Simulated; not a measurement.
**GaAs: energy along a strain**

GaAs, F-43m, a = 5.654 Å (as given, not relaxed at this level: 0.2 GPa). The program: PBEsol, PAW, 420 eV, Γ-centred 10×10×10 mesh on 2 atoms, Gaussian smearing 0.05 eV; no spin polarisation. Cell vectors (Å): 0.000 2.827 2.827; 2.827 0.000 2.827; 2.827 2.827 0.000. The cell is strained by x per cent times the pattern (1 -1 0 0 0 0) in the order xx yy zz yz xz xy (engineering shears), with fractional coordinates held. y is the free energy over the start, V0 = 22.590 Å³/atom. Symmetry makes y even in x.

| x (%) | y (meV/atom) |
| --- | --- |
| -2.00 | 3.42 |
| -1.00 | 0.86 |
| 0.00 | 0.00 |
| 0.25 | ? |
| 0.50 | 0.21 |
| 0.75 | 0.48 |
| 1.25 | 1.34 |
| 1.50 | 1.92 |
| 1.75 | 2.62 |

**Question.** Fit y = c2 x² + c4 x⁴ to the other rows, get the stiffness along the pattern, and predict the missing energy.

**Answer.** Least squares on the rows shown. y = 0.8563 x² − 0.0003362 x⁴. The clamped-ion stiffness p·C·p = 2 × 8.563 eV × 160.2 / 22.590 Å³ = 121 GPa. At x = 0.25 the fit asked for gives 0.05 meV/atom. The run gave 0.05 meV/atom, the same to the digits shown.

Time and hardware: 9 of the runs behind this (PBEsol single point; inputs of 2 atoms) took 1.4 to 4.6 s of wall time each (median 4.3 s), on one thread (processor not recorded). The program was a development build.
